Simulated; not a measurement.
# K2GeF6: checking a database structure before trusting its electric field gradients

The cell is a computed structure from the Materials Project (it need not be an observed phase).

Space group P6_3mc (No. 186); a = 5.6850, c = 9.2268 Å, γ = 120.00°.

| site | Wyckoff | site symmetry | x | y | z |
| --- | --- | --- | --- | --- | --- |
| K1 | 2a | 3m. | 0.0000 | 0.0000 | 0.0973 |
| K3 | 2b | 3m. | 0.6667 | 0.3333 | 0.3734 |
| Ge | 2b | 3m. | 0.6667 | 0.3333 | 0.7574 |
| F7 | 6c | .m. | 0.5177 | 0.4823 | 0.6419 |
| F13 | 6c | .m. | 0.1802 | 0.8198 | 0.3654 |

One atom of each set is listed.

The numbers come from a DFT calculation (PBE, plane waves and PAW, scalar-relativistic, 420 eV cutoff, Γ-centred 5×5×3 k-points, Fermi–Dirac smearing 0.02 eV).

(1) Do the atoms and the cell lie near the calculated equilibrium?

## Answers

(1) Nearly. The largest force is 0.40 eV/Å, on atom 9 (F: 1 Ge at 1.81 Å; also 4 K at 2.80–2.88 Å), and the pressure is 4.4 GPa. Relaxing the atoms is still advisable, since electric field gradients respond to shifts of a few hundredths of an ångström.

The run behind this (18 atoms in its input) took 34 s of wall time on one thread of Arm Neoverse V1. Launch command: `dft run input.yaml --threads 1 --pin off --max-ram 2560MiB --backend cpu --events-out ev --progress --plain --runs-dir out`. The host was shared, so the time is rough. The program was a development build.
